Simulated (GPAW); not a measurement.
Runs of GPAW 26.7.0 on ZrSeS. The structure is trigonal, space group P3m1 (No. 156). Conventional cell: a = 3.750 Å, b = 3.750 Å, c = 6.235 Å, α = 90.00°, β = 90.00°, γ = 120.00°. Zr (site symmetry 3m) has 3 S at 2.57 Å and 3 Se at 2.70 Å as nearest neighbours. Se (site symmetry 3m) is surrounded by 3 Zr at 2.70 Å. S (site symmetry 3m) has 3 Zr at 2.57 Å as nearest neighbours. The cell comes from a database or a generator and needn't be the stable form of this composition.

```tsv
level	U	gap on the mesh (eV)	pressure (GPa)	largest force (eV/Å)
PBEsol+U	Zr d U = 2 eV	0.95	-1.0	0.02
PBEsol+U	Zr d U = 4 eV	1.26	0.8	0.25
PBEsol+U	Zr d U = 3 eV	1.10	-0.1	0.13
PBEsol+U	Zr d U = 8 eV	1.89	4.4	(a)
PBEsol+U	Zr d U = 1 eV	0.80	-1.8	0.09
PBEsol+U	Zr d U = 6 eV	1.59	2.6	(b)
PBEsol	-	0.66	-2.6	0.20
```

Alike in all rows: task band structure; potentials or basis PAW data sets generated in the run's folder for this functional, pw; no spin polarisation; cell as given; k mesh 7 × 7 × 4; cutoff (eV) 600; smearing fermi-dirac 0.05 eV.

Problem. Fill in the values left out.

Solution. (a) 0.72; (b) 0.48.

Caveats: this functional lacks dispersion, which binds the layers, so the pressure and a relaxed spacing across them are unreliable.

A k mesh can miss the band edges, and the runs leave out spin-orbit coupling on Se, Zr.

Wall times with 3 atoms in the input: PBEsol band structure, 2 min; PBEsol+U band structure (6 runs), 2 to 2.2 min each. They ran on one thread of Arm Neoverse V1. The times give a sense of scale, and aren't a controlled comparison. The hosts were shared with other jobs, which can slow a run.
